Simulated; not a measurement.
Level of theory: DFT PBE, scalar-relativistic, plane waves, PAW.

Levels along Γ–X–P–N–Γ–M–S | S0–Γ | X–R | G–M, in eV from the Fermi level, sorted by energy at each point. Points in fractions of the primitive reciprocal vectors: Γ (0.000 0.000 0.000), X (0.000 0.000 0.500), P (0.250 0.250 0.250), N (0.000 0.500 0.000), M (0.500 0.500 -0.500), S (0.315 0.685 -0.315), S0 (-0.315 0.315 0.315), R (-0.129 0.129 0.500), G (0.500 0.500 -0.129).
| point | k (1/Å, with 2π) | band 31 | band 32 | band 33 | band 34 | band 35 | band 36 | band 37 |
| --- | --- | --- | --- | --- | --- | --- | --- | --- |
| Γ | 0.000 | -1.23 | -1.23 | -0.99 | -0.45 | -0.45 | 0.55 | 0.85 |
| - | 0.144 | -1.23 | -1.18 | -0.98 | -0.52 | -0.34 | 0.88 | 0.89 |
| - | 0.288 | -1.27 | -1.03 | -0.88 | -0.60 | -0.01 | 0.87 | 0.91 |
| - | 0.432 | -1.38 | -0.80 | -0.66 | -0.60 | 0.53 | 0.94 | 1.04 |
| - | 0.577 | -1.53 | -0.81 | -0.47 | -0.08 | 1.05 | 1.22 | 1.34 |
| - | 0.721 | -1.22 | -1.04 | -0.06 | 0.67 | 1.17 | 1.73 | 1.89 |
| - | 0.865 | -1.23 | -1.01 | 0.41 | 1.24 | 1.48 | 1.49 | 1.98 |
| X | 1.009 | -1.31 | -1.00 | 0.85 | 1.03 | 1.27 | 1.95 | 2.02 |
| - | 1.061 | -1.32 | -0.99 | 0.87 | 1.04 | 1.25 | 1.94 | 2.02 |
| - | 1.113 | -1.34 | -0.97 | 0.93 | 1.09 | 1.21 | 1.91 | 2.03 |
| - | 1.165 | -1.37 | -0.93 | 1.03 | 1.16 | 1.18 | 1.88 | 2.04 |
| - | 1.217 | -1.40 | -0.89 | 1.15 | 1.18 | 1.26 | 1.86 | 1.93 |
| - | 1.268 | -1.44 | -0.86 | 1.23 | 1.29 | 1.37 | 1.77 | 1.84 |
| - | 1.320 | -1.47 | -0.83 | 1.31 | 1.43 | 1.48 | 1.61 | 1.76 |
| P | 1.372 | -1.49 | -0.83 | 1.42 | 1.42 | 1.54 | 1.62 | 1.62 |
| - | 1.474 | -1.45 | -0.90 | 1.09 | 1.15 | 1.51 | 1.51 | 1.77 |
| - | 1.576 | -1.33 | -1.12 | 0.66 | 0.71 | 1.30 | 1.46 | 1.77 |
| - | 1.678 | -1.47 | -1.17 | 0.27 | 0.30 | 1.07 | 1.36 | 1.60 |
| - | 1.780 | -1.65 | -0.98 | -0.10 | 0.03 | 0.85 | 1.25 | 1.39 |
| - | 1.882 | -1.56 | -0.85 | -0.33 | -0.12 | 0.70 | 1.16 | 1.20 |
| - | 1.984 | -1.39 | -0.93 | -0.34 | -0.16 | 0.61 | 1.08 | 1.11 |
| N | 2.086 | -1.20 | -1.10 | -0.29 | -0.16 | 0.58 | 1.06 | 1.08 |
| - | 2.200 | -1.20 | -1.11 | -0.43 | -0.25 | 0.52 | 1.13 | 1.31 |
| - | 2.314 | -1.22 | -1.12 | -0.85 | -0.21 | 0.30 | 1.17 | 1.32 |
| - | 2.429 | -1.40 | -1.10 | -1.00 | -0.29 | 0.04 | 0.88 | 1.43 |
| - | 2.543 | -1.48 | -1.04 | -1.00 | -0.54 | -0.19 | 0.78 | 1.35 |
| - | 2.658 | -1.39 | -0.99 | -0.97 | -0.75 | -0.34 | 0.76 | 1.12 |
| - | 2.772 | -1.27 | -1.14 | -1.00 | -0.58 | -0.42 | 0.69 | 0.95 |
| Γ | 2.886 | -1.23 | -1.23 | -0.99 | -0.45 | -0.45 | 0.55 | 0.85 |
| - | 2.990 | -1.20 | -1.20 | -1.05 | -0.64 | -0.64 | 0.57 | 0.86 |
| - | 3.094 | -1.42 | -1.42 | -1.22 | -0.69 | -0.69 | 0.61 | 0.87 |
| - | 3.197 | -1.94 | -1.94 | -1.48 | -0.39 | -0.39 | 0.69 | 0.96 |
| - | 3.301 | -2.48 | -2.48 | -1.79 | 0.00 | 0.00 | 0.79 | 1.23 |
| - | 3.405 | -2.98 | -2.98 | -2.11 | 0.39 | 0.39 | 0.90 | 1.69 |
| - | 3.508 | -3.40 | -3.40 | -2.39 | 0.72 | 0.72 | 0.99 | 1.92 |
| M | 3.612 | -3.47 | -3.36 | -2.53 | 0.85 | 0.85 | 1.02 | 1.85 |
| - | 3.688 | -3.40 | -3.18 | -2.46 | 0.84 | 0.85 | 1.10 | 1.90 |
| - | 3.763 | -3.21 | -2.82 | -2.29 | 0.80 | 0.82 | 1.29 | 2.02 |
| - | 3.839 | -2.95 | -2.40 | -2.06 | 0.73 | 0.76 | 1.51 | 2.12 |
| - | 3.914 | -2.64 | -1.95 | -1.81 | 0.65 | 0.66 | 1.69 | 2.15 |
| - | 3.990 | -2.30 | -1.57 | -1.46 | 0.46 | 0.61 | 1.76 | 2.04 |
| - | 4.066 | -1.94 | -1.37 | -0.96 | 0.22 | 0.60 | 1.70 | 1.93 |
| S | 4.141 | -1.57 | -1.25 | -0.45 | -0.05 | 0.67 | 1.59 | 1.62 |
| S0 | 4.141 | -1.57 | -1.25 | -0.45 | -0.05 | 0.67 | 1.59 | 1.62 |
| - | 4.269 | -1.27 | -0.99 | -0.45 | 0.41 | 0.93 | 0.99 | 1.41 |
| - | 4.398 | -1.49 | -0.62 | -0.53 | 0.29 | 1.11 | 1.32 | 1.32 |
| - | 4.526 | -1.85 | -0.60 | -0.35 | -0.26 | 1.02 | 1.15 | 1.19 |
| - | 4.654 | -1.91 | -0.66 | -0.60 | -0.49 | 0.50 | 1.00 | 1.01 |
| - | 4.783 | -1.56 | -0.89 | -0.81 | -0.62 | 0.04 | 0.86 | 0.86 |
| - | 4.911 | -1.31 | -1.11 | -0.98 | -0.55 | -0.31 | 0.74 | 0.86 |
| Γ | 5.039 | -1.23 | -1.23 | -0.99 | -0.45 | -0.45 | 0.55 | 0.85 |
| X | 5.039 | -1.31 | -1.00 | 0.85 | 1.03 | 1.27 | 1.95 | 2.02 |
| - | 5.077 | -1.34 | -0.98 | 0.85 | 0.90 | 1.39 | 1.92 | 2.02 |
| - | 5.114 | -1.41 | -0.94 | 0.69 | 0.86 | 1.58 | 1.84 | 2.02 |
| - | 5.151 | -1.50 | -0.89 | 0.47 | 0.88 | 1.71 | 1.77 | 2.03 |
| - | 5.188 | -1.47 | -0.86 | 0.25 | 0.90 | 1.53 | 1.96 | 2.03 |
| - | 5.226 | -1.41 | -0.83 | 0.03 | 0.93 | 1.32 | 2.01 | 2.12 |
| - | 5.263 | -1.32 | -0.81 | -0.19 | 0.96 | 1.08 | 1.94 | 2.12 |
| R | 5.300 | -1.23 | -0.82 | -0.41 | 0.82 | 1.01 | 1.84 | 2.13 |
| G | 5.300 | -1.23 | -0.82 | -0.41 | 0.82 | 1.01 | 1.84 | 2.13 |
| - | 5.407 | -1.03 | -0.92 | -0.89 | 0.07 | 1.17 | 1.52 | 2.21 |
| - | 5.514 | -1.61 | -1.15 | -0.68 | -0.48 | 1.26 | 1.37 | 2.19 |
| - | 5.621 | -2.14 | -1.47 | -1.38 | -0.04 | 1.07 | 1.61 | 2.06 |
| - | 5.728 | -2.61 | -2.00 | -1.80 | 0.35 | 0.95 | 1.86 | 1.86 |
| - | 5.835 | -3.02 | -2.56 | -2.13 | 0.64 | 0.89 | 1.53 | 2.10 |
| - | 5.941 | -3.33 | -3.06 | -2.40 | 0.80 | 0.86 | 1.17 | 1.96 |
| M | 6.048 | -3.47 | -3.36 | -2.53 | 0.85 | 0.85 | 1.02 | 1.85 |

The cell has space group I4/mmm, 7 atoms and 67 electrons in the valence of the PAW potentials, and holds 2 elements, among them Nb; it is relaxed at this level.

Cutoff 420 eV, k mesh 12×12×12. No spin polarisation.

Question: Which material gives these bands?

Answer: Nb4N3, conventional cell a = 4.402 Å, b = 4.402 Å, c = 8.658 Å, α = 90.00°, β = 90.00°, γ = 90.00°. Other compounds weren't ruled out.

It was relaxed from a Materials Project cell.

Wall times with 7 atoms in the input, where recorded: PBE single point, 2.4 min; PBE cell relaxation, 2.9 min. They ran on one thread of Intel Xeon Platinum 8259CL (Skylake/Cascade Lake). Launch command: `dft run input.yaml --threads 1 --pin off --max-ram 2560MiB --backend cpu --events-out ev --progress --plain --runs-dir out`. Each time covers all that its run computed. The hosts were shared with other jobs. The program was a development build.
